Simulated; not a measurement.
# ZrC: the effect of functional

Crystal: ZrC.

```
Zr C
1.0
     0.00000    2.31672    2.31672
     2.31672    0.00000    2.31672
     2.31672    2.31672    0.00000
Zr C
1 1
Direct
  0.50000 0.50000 0.50000
  0.00000 0.00000 0.00000
```

The cell isn't the ideal one: volume scaled by 0.94.

Alike in all runs:

* Program: an electronic-structure code
* Task: single point
* Potentials or basis: all-electron LAPW, scalar-relativistic
* Basis error allowed: 0.001 eV/atom
* k mesh: 10 × 10 × 10
* Occupations: fermi-dirac, width 0.05 eV
* Spin: no spin polarisation

| functional | cutoff | pressure (GPa) |
| --- | --- | --- |
| LDA | 263 eV (chosen from the basis error) | 1.4 |
| PBEsol | 264 eV (chosen from the basis error) | 5.7 |
| r2SCAN | 264 eV (chosen from the basis error) | ? |

Task: What does the run with functional r2SCAN give?

Result: Pressure 12.8 GPa.

Cost: 3 timed runs behind this (inputs of 2 atoms) needed 9.8 to 15 s of wall time each, on one thread of AMD EPYC 7R43 (Zen 3). The hosts were shared, so the times are rough. The program was a development build.
